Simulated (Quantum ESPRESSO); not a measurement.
Runs of Quantum ESPRESSO 7.5 on MnI2. The structure is trigonal, space group P-3m1 (No. 164). The conventional cell has a = 4.160 Å, b = 4.160 Å, c = 6.820 Å, α = 90.00°, β = 90.00°, γ = 120.00°. I (site symmetry 3m) has 3 Mn at 2.95 Å as nearest neighbours. Around Mn (site symmetry -3m) lie 6 I at 2.95 Å. 

| task | level | potentials or basis | cell | k mesh | form of the LDA correlation | mesh quality | pressure (GPa) | moment (μB) | largest force (eV/Å) |
| --- | --- | --- | --- | --- | --- | --- | --- | --- | --- |
| band structure | LDA | GBRV 1.5 LDA | as given | 7 × 7 × 4 | PZ81 | not flagged | (a) | 5.00 | 0.66 |
| phonons | LDA | GBRV 1.5 LDA | relaxed | 4 × 4 × 2, shifted | PZ81 | coarse | 0.0 | 5.00 | - |
| phonons | PBEsol | GBRV 1.5 PBEsol | relaxed | 6 × 6 × 4, shifted | - | not flagged | 0.0 | 5.00 | - |
| phonons | PBEsol | GBRV 1.5 PBEsol | relaxed | 4 × 4 × 2, shifted | - | coarse | 0.0 | 5.00 | - |
| dielectric tensor | PBEsol | GBRV 1.5 PBEsol | as given | 4 × 4 × 2, shifted | - | coarse | -2.4 | 5.00 | 0.53 |

Alike in all rows: spin collinear, ferromagnetic start; cutoff (eV) 612; smearing fermi-dirac 0.05 eV.

Q: Fill in the values left out.

A: (a) -4.0.

Caveats: some runs use coarse meshes; the layers were relaxed without a dispersion term, so their spacing and the soft interlayer modes are unreliable (some runs); this functional lacks dispersion, which binds the layers, so the pressure and a relaxed spacing across them are unreliable (some runs); the cell's inner coordinates are idealised or old, which leaves forces on the atoms (some runs).

Not every run made on this cell is shown here.

Cost: 5 timed runs behind this needed 3.5 to 57 min of wall time each (median 48 min), on 1 to 4 threads or MPI ranks of Arm Neoverse V1 or Intel Xeon at 2.5 GHz (Skylake/Cascade Lake). Among them: LDA band structure (3 atoms), 3.5 min on 2 MPI ranks; LDA phonon run, 48 min on one thread; PBEsol phonon run (2 runs), 51 to 57 min each on 1 to 4 threads or MPI ranks. Each time covers all that its run computed. The hosts were shared with other jobs.
